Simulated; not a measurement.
Runs of the program on MgS3. It takes space group Pmm2 (No. 25, orthorhombic). Conventional cell: a = 4.231 Å, b = 4.830 Å, c = 3.664 Å, α = 90.00°, β = 90.00°, γ = 90.00°. S (site symmetry mm2) has 2 S at 2.44 Å and 2 Mg at 2.69 Å as nearest neighbours. S (site symmetry mm2) has 2 S at 2.25 Å and 2 Mg at 2.56 Å as nearest neighbours. S (site symmetry mm2) is surrounded by 4 S at 2.25 to 2.44 Å. Mg (site symmetry mm2) is surrounded by 6 S at 2.56 to 2.91 Å. The cell comes from a database or a generator and needn't be the stable form of this composition.

| level | pressure (GPa) | relaxed volume (Å³/atom) | largest force (eV/Å) |
| --- | --- | --- | --- |
| PBEsol+D4 | 0.0 | 17.77 | - |
| PBEsol+D3(BJ) | 0.0 | (a) | 0.01 |
| PBEsol+D3(BJ)-ATM | 0.0 | 17.58 | 0.01 |
| PBEsol | 0.0 | 18.21 | - |

Alike in all rows: task relaxation of cell and atoms; potentials or basis built-in PAW; no spin polarisation; cell relaxed; k mesh 6 × 6 × 7; cutoff (eV) 420; smearing fermi-dirac 0.05 eV.

Task: Fill in the values left out.

Result: (a) 17.49.

Caveats: the plane-wave basis is chosen anew once the cell has moved, so the energies of steps on either side of that aren't comparable; the PAW data sets come from PBE, with cores solved anew for the run's functional, which leaves a small shift of forces and pressure.

Timing: 4 timed runs behind this (inputs of 4 atoms) took 29 to 30 s of wall time each, on 2 threads of Arm Neoverse V2. For example: PBEsol cell relaxation, 29 s; PBEsol+D3(BJ) cell relaxation, 29 s; PBEsol+D4 cell relaxation, 30 s. The times give a sense of scale, and aren't a controlled comparison. The hosts were shared with other jobs. The program was a development build.
